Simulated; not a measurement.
A run of the program is set up as follows.

Contents of input.yaml:

```yaml
crystal:
  lattice:
    - [4.15045226, 0.0, 0.0]
    - [0.0, 4.15045226, 0.0]
    - [0.0, 0.0, 5.96197231]
  atoms:
    - { symbol: Cd, position: [0.0, 0.0, 0.0] }
    - { symbol: Se, position: [0.5, 0.0, 0.27392259] }
    - { symbol: Se, position: [0.0, 0.5, 0.72607741] }
    - { symbol: Zn, position: [0.5, 0.5, 0.5] }
hamiltonian:
  xc: { exchange: pbe, correlation: pbe, exx: { coeff: 0.1, omega: 0.2 } }
  pseudopotentials: { kind: paw }
kpoints:
  mp_grid: { grid: [4, 4, 3] }
scf:
  occupations: { method: fermi_dirac, width: 0.05 }
output:
  forces: true
  stress: true
  eigenvalues: true
```

Potentials or basis: built-in PAW.

The run is started by

```bash
$ dft run input.yaml --threads 2 --pin off --max-ram 5632MiB --backend cpu --events-out ev --progress --plain --runs-dir out
```

(1) Estimate the pressure.

(2) Estimate the largest force.

(3) Estimate the band gap on the k mesh.

Answers

(1) 1.3 GPa.

(2) 0.055 eV/Å.

(3) 1.18 eV, direct.

Caveat: odd divisions of the mesh miss points on the zone boundary, where band edges often lie, so the gap on the mesh can be too wide; the PAW data sets come from PBE, with cores solved anew for the run's functional, which leaves a small shift of forces and pressure; the thresholds are loose for stress.

A run of the calculation behind this (4 atoms in its input) took 73 s of wall time on 2 threads of Intel Xeon at 2.7 GHz, with a peak memory of 1.8 GiB. The host was shared with other jobs. The program was a development build.
